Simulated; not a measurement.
Crystal: LaSi3Ir.

```
CELL_PARAMETERS angstrom
-2.13900 2.13900 4.91500
2.13900 -2.13900 4.91500
2.13900 2.13900 -4.91500
ATOMIC_POSITIONS crystal
Ir 0.65530 0.65530 0.00000
La 0.00000 0.00000 0.00000
Si 0.41120 0.41120 0.00000
Si 0.26150 0.76150 0.50000
Si 0.76150 0.26150 0.50000
```

Base run:

* Program: an electronic-structure code
* Functional: BLYP
* Potentials or basis: built-in PAW
* Cutoff: 420 eV
* Density cutoff: 1680 eV
* k mesh: 9 × 9 × 9
* Occupations: fermi-dirac, width 0.05 eV
* Spin: no spin polarisation

Its results: band gap on the k mesh none (metal or under the smearing width); pressure 9.1 GPa; largest force 0.429 eV/Å.

The run is repeated on the same cell with these changes: functional from BLYP to r2SCAN; cutoff from 420 eV to 500 eV; density cutoff from 1680 eV to 2000 eV. What comes out?

Band gap on the k mesh none (metal or under the smearing width); pressure 1.2 GPa; largest force 0.294 eV/Å.

Caveats: the PAW data sets come from PBE, with cores solved anew for the run's functional, which leaves a small shift of forces and pressure; the potentials were made for another functional, which shifts forces and pressure (some runs); the magnetic or orbital state may not be the lowest (some runs).

Not every run made on this cell is shown here.

Wall time of the runs with 5 atoms in the input: BLYP band structure, 11 s; r2SCAN band structure, 18 s. They ran on 2 threads of Intel Xeon 6975P-C (Granite Rapids). The times give a sense of scale, and aren't a controlled comparison. The hosts were shared, and the program was a development build.
